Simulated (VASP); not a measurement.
# Find the fault: Al, band structure

Al, Fm-3m (no. 225), 1 atom in the cell. PBE; PAW potentials Al (PBE set).

VASP stops with «The number of bands is not sufficient to hold all electrons. I am sorry, but this calculation does not make sense. If you want to calculate only selected states, you need to set either EFERMI or EREF. EREF specifies around which energy states are supposed to be calculated. I found NBANDS = 1, NELECT = 3».

The input:

INCAR:
```
SYSTEM = Al
ALGO = Normal ; EDIFF = 1E-6
ENCUT = 280 ; GGA = PE
GGA_COMPAT = .FALSE. ; ISMEAR = 1
LASPH = .TRUE. ; LCHARG = .FALSE.
LREAL = .FALSE. ; LWAVE = .FALSE.
NBANDS = 1 ; NELM = 61
PREC = Accurate ; SIGMA = 0.1
```

KPOINTS:
```
Automatic mesh
0
Gamma
  13 13 13
  0 0 0
```

KPOINTS_OPT:
```
path GXWKGLUWLK,UX
12
line-mode
reciprocal
 0.0000000000  0.0000000000  0.0000000000  G
 0.5000000000  0.0000000000  0.5000000000  X

 0.5000000000  0.0000000000  0.5000000000  X
 0.5000000000  0.2500000000  0.7500000000  W

 0.5000000000  0.2500000000  0.7500000000  W
 0.3750000000  0.3750000000  0.7500000000  K

 0.3750000000  0.3750000000  0.7500000000  K
 0.0000000000  0.0000000000  0.0000000000  G

 0.0000000000  0.0000000000  0.0000000000  G
 0.5000000000  0.5000000000  0.5000000000  L

 0.5000000000  0.5000000000  0.5000000000  L
 0.6250000000  0.2500000000  0.6250000000  U

 0.6250000000  0.2500000000  0.6250000000  U
 0.5000000000  0.2500000000  0.7500000000  W

 0.5000000000  0.2500000000  0.7500000000  W
 0.5000000000  0.5000000000  0.5000000000  L

 0.5000000000  0.5000000000  0.5000000000  L
 0.3750000000  0.3750000000  0.7500000000  K

 0.6250000000  0.2500000000  0.6250000000  U
 0.5000000000  0.0000000000  0.5000000000  X
```

POSCAR:
```
Al
1.0
    0.0000000000      2.0248050000      2.0248050000
    2.0248050000      0.0000000000      2.0248050000
    2.0248050000      2.0248050000      0.0000000000
Al
1
Direct
    0.0000000000      0.0000000000      0.0000000000
```

Commands:
```
cat potpaw_PBE.64/Al/POTCAR > POTCAR
mpirun -np 1 vasp_std > vasp.out
```

## Answer

Cause: too few bands. NBANDS has to hold all electrons and, with smearing, some empty bands too.

Changes that mend it:
```
- NBANDS = 1
+ NBANDS = 16
```

The faulty run was also given a lower NELM, to keep it short.
